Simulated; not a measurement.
Crystal: Mg3Sb2.

```xyz
5
Lattice="4.5820 0.0000 0.0000 -2.2910 3.9681 0.0000 0.0000 0.0000 7.2440" Properties=species:S:1:pos:R:3 pbc="T T T"
Sb    2.2910    1.3227    5.5417
Sb    0.0000    2.6454    1.7023
Mg    0.0000    0.0000    0.0000
Mg    2.2910    1.3227    2.6803
Mg    0.0000    2.6454    4.5637
```

Base run:

```yaml
Program: an electronic-structure code
Functional: PBEsol
Potentials_or_basis: all-electron LAPW, scalar-relativistic
Cutoff: 181 eV (chosen from the basis error)
Basis_error_allowed: 0.002 eV/atom
k_mesh: 7 × 7 × 4
Occupations: fermi-dirac, width 0.05 eV
Spin: no spin polarisation
```

Its results: band gap on the k mesh 0.36 eV, indirect (least direct gap 1.11 eV); pressure -0.5 GPa; largest force 0.450 eV/Å.

**Question.** The run is repeated on the same cell with these changes: functional from PBEsol to r2SCAN. What comes out?

**Answer.** Band gap on the k mesh 0.79 eV, indirect (least direct gap 1.86 eV); pressure 0.0 GPa; largest force 0.339 eV/Å.

r2SCAN gives the wider gap, since meta-GGAs in the generalised Kohn-Sham scheme recover part of the derivative discontinuity.

Caveats: spin-orbit coupling is left out, which moves the levels of the heavy elements; the mesh misses the band edges, which the band path finds closer together.

Wall time of the runs with 5 atoms in the input: PBEsol band structure, 17 s; r2SCAN band structure, 19 s. They ran on 4 threads of Intel Xeon at 2.5 GHz (Skylake/Cascade Lake). Each time covers all that its run computed. The hosts were shared with other jobs. The program was a development build.
